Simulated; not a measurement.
**CaCN$_{2}$: pressure against volume**

CaCN$_{2}$, R-3m, a = 3.718 Å, c = 14.855 Å. The structure is a COD entry; whether it is the stable form wasn't checked. The program: PBE, PAW, 420 eV, Γ-centred 9×9×9 mesh on 4 atoms, Gaussian smearing 0.02 eV; no spin polarisation. Shape and atoms are relaxed at each volume; pressure is positive in compression.

```tsv
V (Å³/atom)	P (GPa)
13.045	10.68
13.489	7.36
13.934	4.52
14.379	2.08
14.823	0.00
15.268	?
15.713	-3.31
16.306	-4.99
```

Task: Take V0 = 14.823 Å³/atom, fit the third-order Birch–Murnaghan form to the other rows, and predict the missing pressure.

Result: With the Eulerian strain f = ½[(V0/V)^(2/3) − 1] and y = P/[3f(1 + 2f)^(5/2)], the form is the line y = B0 + 1.5 B0 (B0′ − 4) f. Rows (f, y): 0.04446, 64.7; 0.03244, 64.6; 0.02105, 64.6; 0.01024, 64.4; -0.01906, 63.8; -0.03080, 63.3. Means f = 0.009722, y = 64.233; Σ(Δf)² = 0.004322, ΣΔfΔy = 0.07907; the slope is their ratio. y = 64.06 + 18.30 f GPa, so B0 = 64.1 GPa and B0′ = 4 + 2 × (18.30)/(3 × 64.06) = 4.19. At V = 15.268, f = -0.00976, y = 63.88 and P = -1.78 GPa. The run gave -1.79 GPa, so the fit is 0.01 GPa too high, within the rms miss on the fitted rows (0.01 GPa).

Cost: 8 runs of about 5.2 core-minutes in all, on Arm Neoverse N1 (shared hosts).